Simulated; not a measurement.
Single points with PBE, PAW, spin-restricted, at the geometries given.

**Question.** Which of them gave these results: gap on the mesh 1.03 eV, pressure 5.1 GPa, largest force 0.22 eV/Å, largest positive Bader charge +1.11 e?
A.
CsBiSe2 (420 eV, 7×7×7 mesh on the cell that ran, as a rule the primitive one, fermi-dirac 0.1 eV)
Space group R-3m:H (No. 166). a = 4.259 Å, b = 4.259 Å, c = 23.849 Å, α = 90.00°, β = 90.00°, γ = 120.00°
| atom | site | symmetry | x | y | z |
| --- | --- | --- | --- | --- | --- |
| Se | 6c | 3m | 0.3333 | 0.6667 | 0.8994 |
| Bi | 3b | -3m | 0.6667 | 0.3333 | 0.8333 |
| Cs | 3a | -3m | 0.0000 | 0.0000 | 0.0000 |
B.
RbZn4As3 (420 eV, 6×6×3 mesh on the cell that ran, as a rule the primitive one, fermi-dirac 0.1 eV)
```
Rb Zn As
1.0
     4.20584    0.00000    0.00000
     0.00000    4.20584    0.00000
     0.00000    0.00000   10.44048
Rb Zn As
1 4 3
Cartesian
  0.0000 0.0000 5.2202
  0.0000 2.1029 1.6613
  2.1029 0.0000 1.6613
  0.0000 2.1029 8.7792
  2.1029 0.0000 8.7792
  2.1029 2.1029 3.0521
  2.1029 2.1029 7.3884
  0.0000 0.0000 0.0000
```
C.
NbH2 (420 eV, 7×7×7 mesh on the cell that ran, as a rule the primitive one, tetrahedron)
```
Nb H
1.0
     0.00000    0.00000    4.45203
     2.74639   -2.74639    2.22602
     2.74639    2.74639   -2.22602
Nb H
2 4
Direct
  0.25000 0.00000 0.00000
  0.75000 0.00000 0.00000
  0.65430 0.50000 0.80860
  0.15430 0.19140 0.50000
  0.34570 0.50000 0.19140
  0.84570 0.80860 0.50000
```

**Answer.** A. The others gave RbZn4As3: no gap, 0.1 GPa; NbH2: no gap, -2.7 GPa.

Origins: CsBiSe2, a known structure type with other elements, at an estimated volume; RbZn4As3, a database entry at a rescaled volume; NbH2, a known structure type with other elements, at an estimated volume. Caveats for one or more cells: no spin-orbit coupling, which can shift this gap by tenths of an eV; empty levels are not fully converged.

Time and hardware: 3 timed runs behind this (inputs of 4 to 8 atoms) needed 26 to 73 s of wall time each, on one thread of Intel Xeon 6975P-C (Granite Rapids), where recorded. Launch command of the longest: `dft run input.yaml --threads 1 --pin off --max-ram 2560MiB --backend cpu --events-out ev --progress --plain --runs-dir out`. Some hosts were shared, and the program was a development build.
